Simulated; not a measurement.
ZrAu under pressure: fit and missing row

ZrAu, P4/mmm, a = 3.104 Å, c = 4.101 Å. The structure is a Materials Project entry; whether it is the stable form wasn't checked. The program: PBE, PAW, 420 eV, Γ-centred 14×14×12 mesh on 2 atoms, Gaussian smearing 0.10 eV; no spin polarisation. Cell and atoms are relaxed at each pressure, and no other structure is tried, so the rows at high pressure may lie past a change of phase.

| V (Å³/atom) | P (GPa) |
| --- | --- |
| ? | 60.02 |
| 16.704 | 30.05 |
| 17.968 | 15.00 |
| 18.694 | 8.00 |
| 19.323 | 2.96 |
| 19.750 | 0.00 |
| 20.244 | -3.00 |

Task: Take V0 = 19.750 Å³/atom, fit the third-order Birch–Murnaghan form to the other rows, and predict the missing volume.

Result: With the Eulerian strain f = ½[(V0/V)^(2/3) − 1] and y = P/[3f(1 + 2f)^(5/2)], the form is the line y = B0 + 1.5 B0 (B0′ − 4) f. Rows (f, y): 0.05907, 128.3; 0.03254, 131.2; 0.01866, 130.4; 0.00734, 129.6; -0.00817, 127.5. Means f = 0.02189, y = 129.40; Σ(Δf)² = 0.002622, ΣΔfΔy = 0.02925; the slope is their ratio. y = 129.2 + 11.16 f GPa, so B0 = 129.2 GPa and B0′ = 4 + 2 × (11.16)/(3 × 129.2) = 4.06. P = 60.02 GPa is met at f = 0.09811 (y = 130.29), so V = V0 (1 + 2f)^(−3/2) = 15.096 Å³/atom. The run gave 15.106 Å³/atom, so the fit is 0.010 Å³/atom too low, within the rms miss on the fitted rows (0.015 Å³/atom). The form still works here, 91 % of the fitted range beyond its end. With a term in f² added B0′ becomes 4.77, so this figure hangs on the form.

The mesh isn't the same in all rows (14×14×12, 14×14×10, 16×16×10). Spin–orbit coupling is left out, which can shift energies with elements as heavy as these.

Run times: 7 of the runs behind this (inputs of 2 atoms) needed 42 to 73 s of wall time each (median 52 s), on one thread (processor not recorded). For example: PBE cell relaxation, 73 s. The program was a development build.
